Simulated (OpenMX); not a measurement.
The system is SnS.

```xyz
2
Lattice="0.0000 3.2651 3.2651 3.2651 0.0000 3.2651 3.2651 3.2651 0.0000" Properties=species:S:1:pos:R:3 pbc="T T T"
Sn    0.0000    0.0000    0.0000
S     1.6326    1.6326    1.6326
```

Measurements of this composition are mostly on another form, of space group No. 62.

```yaml
Program: OpenMX 3.8.5
Task: single point
Functional: PBE
Potentials_or_basis: OpenMX 2013 PBE set, Sn7.0-s3p2d2, S7.0-s2p2d1f1, grid cutoff 500 Ry
k_mesh: 7 × 7 × 7
Occupations: fermi-dirac, width 0.05 eV
Spin: no spin polarisation
```

On this cell: pressure 0.3 GPa; largest force zero by symmetry; band gap on the k mesh 0.38 eV, indirect (least direct gap 0.78 eV).

The same run follows on a disturbed copy (atoms moved at random, drawn with an rms of 0.05 Å):

```xyz
2
Lattice="0.0000 3.2651 3.2651 3.2651 0.0000 3.2651 3.2651 3.2651 0.0000" Properties=species:S:1:pos:R:3 pbc="T T T"
Sn    0.0047   -0.0238   -0.0173
S     1.6272    1.6737    1.6638
```

**Question.** What does the disturbed cell give?

**Answer.** The energy moves by +4.1 meV/atom; pressure 0.4 GPa; largest force 0.209 eV/Å; band gap on the k mesh 0.32 eV, indirect (least direct gap 0.78 eV).

Forces on the atoms (eV/Å):
```
Sn  -0.050  0.159  0.122
S    0.046 -0.164 -0.122
```

Caveats: spin-orbit coupling is left out, which moves the levels of the heavy elements; an odd mesh through Γ misses points on the zone boundary, where band edges often lie; the basis of atomic orbitals isn't converged, which shifts pressures, moduli and gaps.

Cost: of two timed runs behind this (PBE single point; inputs of 2 atoms), the shorter took 44 s of wall time and the longer 45 s, on one thread of Arm Neoverse V2. Launch command: `openmx SnS.dat -nt 1 > SnS.std`. The hosts were shared, so the times are rough.
